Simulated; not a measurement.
Hf: stiffness from a series of strains

```yaml
crystal:
  lattice:
    - [-1.80500, 1.80500, 1.80500]
    - [1.80500, -1.80500, 1.80500]
    - [1.80500, 1.80500, -1.80500]
  atoms:
    - { symbol: Hf, position: [0.00000, 0.00000, 0.00000] }
```

The conventional cell has a = 3.610 Å, b = 3.610 Å, c = 3.610 Å, α = 90.00°, β = 90.00°, γ = 90.00°. Hf (atom 1) is surrounded by 8 Hf at 3.13 Å.

The cell comes from COD entry 1522789, which wasn't checked; take it as a given geometry.

No spin–orbit coupling, which matters for the heavy atoms here.

Theory: DFT, PBE, all-electron LAPW, scalar-relativistic.

Numerical set-up: a Γ-centred 14×14×14 k mesh, Fermi–Dirac smearing of 0.05 eV, basis error target 0.5 meV/atom, no spin polarisation.

The strain is applied along the Cartesian axes of the cell as listed (the other components stay zero). Fractional coordinates are held (clamped ions).

σ is the change of stress from the unstrained cell, whose pressure is -4.88 GPa (positive in compression); in σ tension is positive, so slopes are stress–strain coefficients at that pressure. In a metal the k mesh adds noise.

Only quantities that a quadratic follows smoothly over the whole series are listed; rougher ones are left out.

```csv
εxx = εyy,σzz (GPa),σxx (GPa)
-0.0300,-6.53,-5.26
-0.0200,-4.29,-3.27
-0.0100,-2.14,-1.52
0.0000,0.00,0.00
0.0200,3.84,2.72
0.0300,5.60,3.86
```

Problem. Fit the series and read off the stiffness at zero strain.

Solution. Least-squares fits y = p0 + p1 x + p2 x² to the rows give σzz (GPa): p1 = 203, p2 = -480; σxx (GPa): p1 = 151, p2 = -820. So 2 C12 = 203 GPa and C11 + C12 = 151 GPa.

Problem. One run, at εxx = εyy = 0.0100, is withheld. Predict its row.

Solution. The fits give 1.95, 1.47; the run gave 1.99, 1.42.

Timing: 7 timed runs behind this took 9.8 to 33 s of wall time each (median 25 s), on one thread of various Arm Neoverse and Intel Xeon processors. Launch command: `dft run input.yaml --threads 1 --pin off --max-ram 3072MiB --backend cpu --events-out ev --progress --plain --runs-dir out`. The hosts were shared with other jobs. The program was a development build.
